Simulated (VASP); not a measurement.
Here is a VASP 6.6.1 calculation.

INCAR

```
ALGO = Normal ; EDIFF = 1E-7
EDIFFG = -0.005 ; ENCUT = 600
IBRION = 2 ; ISIF = 3
ISMEAR = 0 ; KPAR = 4
LASPH = T ; LCHARG = F
LREAL = F ; LWAVE = F
NELM = 80 ; NSW = 90
PREC = Accurate ; SIGMA = 0.03
```

The input KPOINTS:

```
k-points
0
Gamma
  6 8 4
```

POSCAR

```
ZrSe3                                   
1.0
    5.2664092436      0.0000000000      0.0284283425
    0.0000000000      3.6659250865      0.0000000000
   -1.1466947596      0.0000000000      9.1721124932
  Zr              Se            
     2     6
Direct
     0.2844111382148849    0.2500000000000000    0.6637760834453446
     0.7155888617851149    0.7500000000000000    0.3362239165546556
     0.7623699868229253    0.2500000000000000    0.5568106498335772
     0.2376300131770744    0.7500000000000000    0.4431893501664229
     0.4475390327330037    0.2500000000000000    0.1672136969605474
     0.5524609672669962    0.7500000000000000    0.8327863030394527
     0.9066001628126772    0.2500000000000000    0.1625035063652044
     0.0933998371873230    0.7500000000000000    0.8374964936347956
```

Potentials or basis: VASP PAW LDA potentials, release 64 (Zr_sv, Se).

Launch:

```bash
$ cat potpaw_LDA.64/Zr_sv/POTCAR potpaw_LDA.64/Se/POTCAR > POTCAR
$ mpirun -np 4 vasp_std > vasp.out
```

What does it give for the relaxed cell?

a = 5.268 Å, b = 3.665 Å, c = 9.247 Å, α = 90.00°, β = 96.46°, γ = 90.00°.

Predict the relaxed volume.

22.18 Å³/atom.

Predict the space group after relaxing (to 0.05 Å).

P2_1/m (No. 11).

Estimate the band gap on the k mesh.

none (metal or under the smearing width).

Final structure:
```xyz
8
Lattice="5.2681 0.0000 0.0448 0.0000 3.6647 0.0000 -1.1185 0.0000 9.1795" Properties=species:S:1:pos:R:3 pbc="T T T"
Zr    0.7446    0.9162    6.1024
Zr    3.4049    2.7485    3.1219
Se    3.3889    0.9162    5.1455
Se    0.7606    2.7485    4.0788
Se    2.1975    0.9162    1.5537
Se    1.9520    2.7485    7.6707
Se    4.6208    0.9162    1.5441
Se   -0.4712    2.7485    7.6802
```

Time and hardware: the LDA cell relaxation behind this (8 atoms in its input) took 60 min on 4 MPI ranks of Intel Xeon Platinum 8375C (Ice Lake). The host was shared, so the time is rough.
